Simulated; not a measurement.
Mg3ZnO4 (Cmmm): the band gap by level of theory

All numbers come from a PAW code. The values are computed, spin-unpolarised, and not measurements.

Mg3ZnO4 (Cmmm) from a database structure, relaxed with r2SCAN. The symmetry is Cmmm (No. 65, orthorhombic); a = 5.965 Å, b = 8.440 Å, c = 2.987 Å in the conventional setting, 9.40 Å³ an atom. Mg is surrounded by 6 O at 2.09 Å; Mg is surrounded by 6 O at 2.11 Å; Zn is surrounded by 6 O at 2.13 Å; O is surrounded by 5 Mg at 2.09–2.11 Å and 1 Zn at 2.13 Å; O is surrounded by 4 Mg at 2.09–2.11 Å and 2 Zn at 2.13 Å.

```
Mg Zn O
1.0
     2.98258   -4.22009    0.00000
     2.98258    4.22009    0.00000
     0.00000    0.00000    2.98716
Mg Zn O
3 1 4
Direct
  0.50000 0.50000 0.00000
  0.00000 0.50000 0.50000
  0.50000 0.00000 0.50000
  0.00000 0.00000 0.00000
  0.25264 0.74736 0.00000
  0.74524 0.74524 0.50000
  0.25476 0.25476 0.50000
  0.74736 0.25264 0.00000
```

Relaxed lattice by functional, symmetry kept:
```
functional  k mesh  a (Å)  b (Å)  c (Å)  volume (Å³/atom)
       PBE   6×6×8  6.039  8.545  3.025              9.76
    r2SCAN   6×6×8  5.965  8.440  2.987              9.40
    PBEsol   6×6×8  5.972  8.453  2.993              9.44
```

Gaps on the r2SCAN cell, each the least over its mesh and the special points:
```json
{"level": "PBE", "k mesh": "6×6×8", "gap (eV)": "3.45", "kind": "indirect", "edges": "T → Γ", "least direct gap (eV)": "3.48", "rough cost": "30 core-seconds"}
{"level": "r2SCAN", "k mesh": "6×6×8", "gap (eV)": "4.21", "kind": "indirect", "edges": "T → Γ", "least direct gap (eV)": "4.24", "rough cost": "50 core-seconds"}
{"level": "HSE06", "k mesh": "4×4×6", "gap (eV)": "5.29", "kind": "indirect", "edges": "S → Γ", "least direct gap (eV)": "5.34", "rough cost": "11 core-minutes"}
{"level": "PBE0", "k mesh": "4×4×6", "gap (eV)": "6.02", "kind": "indirect", "edges": "S → Γ", "least direct gap (eV)": "6.07", "rough cost": "11 core-minutes"}
```
PBE: smearing of 0.02 eV; the others have fixed occupations.
Wave cutoffs: 420 eV, 500 eV (r2SCAN).
Costs come from shared machines and give only the order; PBE's includes the band path. The runs had 4 threads of Intel(R) Xeon(R) Processor @ 2.50GHz (Skylake/Cascade Lake), on a shared host.

The HSE06 gap is indirect, 5.29 eV (S to Γ), below the direct gap of 5.34 eV at Γ.

r2SCAN covers 41 % of the step from PBE to HSE06, while HSE06 needs about 12 times r2SCAN's rough cost (on a coarser mesh). Direct and least gap lie within 0.04 eV at some levels, so the kind of gap isn't settled.

r2SCAN (ground state on 4×4×8): The clamped-ion dielectric constant comes out as 3.34, 3.35 and 3.36 along x, y and z. Born charges, averaged over directions: Mg +2.00 to +2.10, Zn +2.20, O -2.11 to -2.04 e.

On the PBEsol cell (a = 5.972 Å, b = 8.453 Å, c = 2.993 Å), with PBEsol: The zone-centre optical frequencies run from 151 to 553 cm⁻¹, none imaginary (the rest of the zone wasn't tested). With the long-range field the highest mode reaches 659 cm⁻¹. The program warns that the force constants, and all that is formed from them, aren't settled on this k mesh. The electronic dielectric tensor ε∞ is 3.66, 3.67 and 3.68 along x, y and z. With the ions relaxed, ε⁰ is 12.8, 13.1 and 13.7 along x, y and z. Born charges, averaged over directions: Mg +2.00 to +2.12, Zn +2.20, O -2.12 to -2.04 e.

The meshes of the hybrids are coarse, so their gaps aren't converged to the digits shown.
